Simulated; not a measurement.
A run of the program is set up as follows.

The input input.yaml:

```yaml
crystal:
  lattice:
    - [3.834, 0.0, 0.0]
    - [0.0, 3.834, 0.0]
    - [0.0, 0.0, 3.834]
  atoms:
    - { symbol: Tl, position: [0.0, 0.0, 0.0] }
    - { symbol: Cl, position: [0.5, 0.5, 0.5] }
hamiltonian:
  xc: r2scan0
  pseudopotentials: { kind: paw }
kpoints:
  mp_grid: { grid: [4, 4, 4] }
  band_path:
    path:
      - [[0.0, 0.0, 0.0], [0.0, 0.5, 0.0], [0.5, 0.5, 0.0], [0.0, 0.0, 0.0], [0.5, 0.5, 0.5], [0.0, 0.5, 0.0]]
      - [[0.5, 0.5, 0.0], [0.5, 0.5, 0.5]]
    npoints: 4
scf:
  occupations: { method: fermi_dirac, width: 0.05 }
  n_extra_bands: 6
output:
  forces: true
  stress: true
  eigenvalues: true
  fatbands: false
```

Potentials or basis: built-in PAW.

The run is started by

```sh
$ dft run input.yaml --threads 2 --pin off --max-ram 5632MiB --backend cpu --events-out ev --progress --plain --runs-dir out
```

Estimate the band gap along the path.

3.79 eV, direct.

Predict the band gap on the k mesh.

3.79 eV, direct.

Estimate the pressure.

0.3 GPa.

Levels at the corners of the path, in eV from the valence-band top:
```tsv
point	band 8	band 9	band 10	band 11	band 12	band 13
Γ	-1.98	-1.98	-1.98	9.78	9.78	10.06
X	-1.51	-1.51	0.00	3.79	8.62	8.62
M	-3.54	-3.43	-1.46	6.81	6.81	10.50
Γ	-1.98	-1.98	-1.98	9.78	9.78	10.06
R	-2.55	-2.55	-2.04	4.24	4.24	4.24
X	-1.51	-1.51	0.00	3.79	8.62	8.62
M	-3.54	-3.43	-1.46	6.81	6.81	10.50
R	-2.55	-2.55	-2.04	4.24	4.24	4.24
```

Caveat: spin-orbit coupling is left out, which as a rule narrows the gap of such compounds by several tenths of an eV; the PAW data sets come from PBE, with cores solved anew for the run's functional, which leaves a small shift of forces and pressure; the thresholds are loose for stress.

The r2SCAN0 band structure behind this (2 atoms in its input) took 3.1 min of wall time on 2 threads of Intel Xeon at 2.5 GHz (Skylake/Cascade Lake), with a peak memory of 1 GiB. The host was shared, and the program was a development build.
